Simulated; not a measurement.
CdTe:

```xyz
2
Lattice="0.0000 3.2050 3.2050 3.2050 0.0000 3.2050 3.2050 3.2050 0.0000" Properties=species:S:1:pos:R:3 pbc="T T T"
Te    4.8075    4.8075    4.8075
Cd    0.0000    0.0000    0.0000
```

```yaml
Program: an electronic-structure code
Task: relaxation of cell and atoms
Functional: exchange-only PBE
Potentials_or_basis: built-in PAW
Cutoff: "420 eV (not typed: the program's choice for these potentials)"
k_mesh: 7 × 7 × 7
Occupations: fermi-dirac, width 0.05 eV
Spin: no spin polarisation
```

At the start: volume 32.92 Å³/atom.

Question: How do energy, volume and symmetry change on relaxing?

Answer: It ends after 8 steps and the volume is 43.67 Å³/atom (+32.7 %); space group F-43m (No. 216, to 0.05 Å).

Step by step:
```tsv
step	energy change (eV)	largest force (eV/Å)	volume (Å³)
1	0.0000	0.0000	65.84
2	-0.4590	0.0000	75.95
3	-0.5664	0.0000	82.86
4	-0.5799	0.0000	86.17
5	-0.5802	0.0000	86.82
6	-0.5863	0.0000	86.82
7	-0.5865	0.0000	87.34
8	-0.5866	0.0000	87.34
```

Final structure:
```
CELL_PARAMETERS angstrom
0.00000 3.52155 3.52155
3.52155 0.00000 3.52155
3.52155 3.52155 0.00000
ATOMIC_POSITIONS crystal
Te 0.75000 0.75000 0.75000
Cd 0.00000 0.00000 0.00000
```

Caveat: the volume moved by over 15 %; the plane-wave basis is chosen anew once the cell has moved, so the energies of steps on either side of that aren't comparable; the volume moved by +33 % from the deposited cell, more than functionals usually miss; the PAW data sets come from PBE, with cores solved anew for the run's functional, which leaves a small shift of forces and pressure.

The run behind this (2 atoms in its input) took 13 s on 2 threads of Arm Neoverse V1, with a peak memory of 0.38 GiB. The command was `dft run input.yaml --threads 2 --pin off --max-ram 5120MiB --backend cpu --events-out ev --progress --plain --runs-dir out`. The host was shared with other jobs. The program was a development build.
